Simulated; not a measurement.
Runs of the program on LaP. The structure is cubic, space group Fm-3m (No. 225). The conventional cell has a = 6.025 Å, b = 6.025 Å, c = 6.025 Å, α = 90.00°, β = 90.00°, γ = 90.00°. La (site symmetry m-3m) has 6 P at 3.01 Å as nearest neighbours. P (site symmetry m-3m) is surrounded by 6 La at 3.01 Å.

```csv
task,level,cell,smearing,gap on the mesh (eV),pressure (GPa),relaxed volume (Å³/atom)
single point,PBE,as given,gaussian 0.027 eV,-,1.1,-
relaxation of cell and atoms,PBE+D4,relaxed,fermi-dirac 0.05 eV,none,0.0,26.97
single point,PBE,as given,gaussian 0.026 eV,-,1.1,-
single point,PBE,as given,gaussian 0.028 eV,-,1.1,-
single point,PBE,as given,gaussian 0.025 eV,-,1.1,-
relaxation of cell and atoms,PBE+D3(BJ),relaxed,fermi-dirac 0.05 eV,none,0.0,(a)
```

Alike in all rows: potentials or basis built-in PAW; no spin polarisation; k mesh 8 × 8 × 8; cutoff (eV) 420.

Q: Fill in the values left out.

A: (a) 26.84.

Caveats: the plane-wave basis is chosen anew once the cell has moved, so the energies of steps on either side of that aren't comparable (some runs); pairwise dispersion overbinds metals, which lowers pressure and volume (some runs).

A k mesh can miss the band edges, and the runs leave out spin-orbit coupling on La.

A gap of «none» marks a metal or a gap under the smearing width.

Wall-clock times with 2 atoms in the input: PBE single point (4 runs), 1.4 to 1.9 s each; PBE+D3(BJ) cell relaxation, 6.4 s; PBE+D4 cell relaxation, 7.1 s. They ran on one thread of Intel Xeon at 2.3 GHz. This isn't a like-for-like benchmark. The hosts were shared with other jobs. The program was a development build.
